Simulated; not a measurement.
## Te3As2: start and end of a relaxation

A trial structure of Te3As2 was built thus: random cell by space group and Wyckoff sites (P6mm, No. 183). Its size is a rough estimate.

start:

Space group P6mm (No. 183). a = 4.417 Å, b = 4.417 Å, c = 9.793 Å, α = 90.00°, β = 90.00°, γ = 120.00°
```
atom  site  symmetry       x       y       z
  Te    2b       3m.  0.3333  0.6667  0.2761
  Te    1a       6mm  0.0000  0.0000  0.3012
  As    1a       6mm  0.0000  0.0000  0.7302
  As    1a       6mm  0.0000  0.0000  0.4744
```

Computed with an electronic-structure code, DFT PBE, scalar-relativistic, plane waves, PAW. Cutoff 420 eV, Gaussian smearing, Γ-centred meshes. Cell and atoms relax first on a coarse mesh and then on a finer one. In between, the cell is made exact in the group found at 0.06 Å. In metals the finer mesh still leaves noise of several meV/atom or more. The steps can't lower the symmetry of their start. No spin polarisation.

end:

Space group P6mm (No. 183). a = 5.323 Å, b = 5.323 Å, c = 10.663 Å, α = 90.00°, β = 90.00°, γ = 120.00°
```json
{"atom": "Te", "site": "2b", "symmetry": "3m.", "x": "0.3333", "y": "0.6667", "z": "0.2735"}
{"atom": "Te", "site": "1a", "symmetry": "6mm", "x": "0.0000", "y": "0.0000", "z": "0.1808"}
{"atom": "As", "site": "1a", "symmetry": "6mm", "x": "0.0000", "y": "0.0000", "z": "0.7643"}
{"atom": "As", "site": "1a", "symmetry": "6mm", "x": "0.0000", "y": "0.0000", "z": "0.5660"}
```

The symmetry stays P6mm (No. 183). The volume per atom grows by 58.1 %, from 33.1 to 52.3 Å³. The shortest distance goes from 1.70 Å (Te–As) to 2.11 Å (As–As). The energy falls by about 5.1 eV/atom (the start's value is from the coarse mesh). The end is written in a standard setting, so origin, axes and order of atoms can differ from the start's.

| Property | Result |
| --- | --- |
| Volume per atom | 52.3 Å³ |
| Density | 3.4 g/cm³ |
| Energy over the elements | +0.56 eV/atom |
| Gap on the 12×12×4 mesh of the 5-atom cell | 0 eV (a metal) |

Energies over the elements count from the elements' standard structures at the same level, with no fitted energy shifts. It can't be a ground state, since the elements alone are lower.

The last run used Gaussian smearing of 0.10 eV. No dispersion correction is applied, so the spacing and binding between layers, chains or molecules are poorly described. Spin–orbit coupling, which can matter for Te, is left out. The reference forms of As and Te are held partly by dispersion forces, which this level lacks. A structure relaxed within its symmetry needn't be a true minimum. In all, the 3 runs took 18 min on 1 thread of Intel(R) Xeon(R) Processor @ 2.50GHz (Skylake/Cascade Lake) (shared host). Another cell of Te3As2 relaxed alike, in C2/m (a cell as deposited in COD), lies 0.58 eV/atom lower, so this cell isn't the stable form at this level.
